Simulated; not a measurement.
**CsH: strain and displacement**

```xyz
2
Lattice="0.0000 3.1880 3.1880 3.1880 0.0000 3.1880 3.1880 3.1880 0.0000" Properties=species:S:1:pos:R:3 pbc="T T T"
Cs    0.0000    0.0000    0.0000
H     3.1880    3.1880    3.1880
```

Atoms are numbered in the order listed.

The cell is COD entry 9008622, as deposited and not checked against the literature; nothing was relaxed.

No spin–orbit coupling, which matters for the heavy atoms here.

Method: DFT, PBE, all-electron LAPW, scalar-relativistic.

The runs use a Γ-centred 8×8×8 k mesh, Fermi–Dirac smearing of 0.03 eV, basis error target 0.5 meV/atom, no spin polarisation.

The unchanged cell is at 0.26 GPa.

x, y and z are the Cartesian axes of the cell as listed; fractional coordinates follow a strain, and an engineering shear is twice the off-diagonal strain component.

Problem. One change gave: energy change under 1 meV/atom; stress change (xx, yy, zz, yz, xz, xy) 0.10, 0.10, -0.19, 0.00, 0.00, 0.00 GPa, compression positive; gap on the k mesh 2.33 → 2.33 eV. Which change was it?
A. atom 1 (Cs) moved by (0.0693, 0.0693, 0.0693) Å
B. equal xy, yz and zx engineering shear strains of +2 %
C. z strained by +1 % at fixed volume

Solution. C. For equal xy, yz and zx engineering shear strains of +2 %: energy change under 1 meV/atom; stress change (xx, yy, zz, yz, xz, xy) 0.00, 0.00, 0.00, -0.12, -0.12, -0.12 GPa, compression positive; gap on the k mesh 2.33 → 2.31 eV. For atom 1 (Cs) moved by (0.0693, 0.0693, 0.0693) Å: energy change +2 meV/atom; stress change (xx, yy, zz, yz, xz, xy) 0.03, 0.03, 0.03, -0.01, -0.01, -0.01 GPa, compression positive; change of the force on Cs1 (-0.035, -0.035, -0.035) eV/Å; gap on the k mesh 2.33 → 2.33 eV.

Problem. What force constant does this one finite step give for Cs1 along its displacement (all its periodic images move with it)?

Solution. k = −ΔF·u/|u|² = 0.51 eV/Å², so the force pulls the atom back.

Cost: 4 timed runs behind this (inputs of 2 atoms) took 6.4 to 12 s of wall time each, on one thread of Arm Neoverse V1. Launch command: `dft run input.yaml --threads 1 --pin off --max-ram 2048MiB --backend cpu --events-out ev --progress --plain --runs-dir out`. The hosts were shared, and the program was a development build.
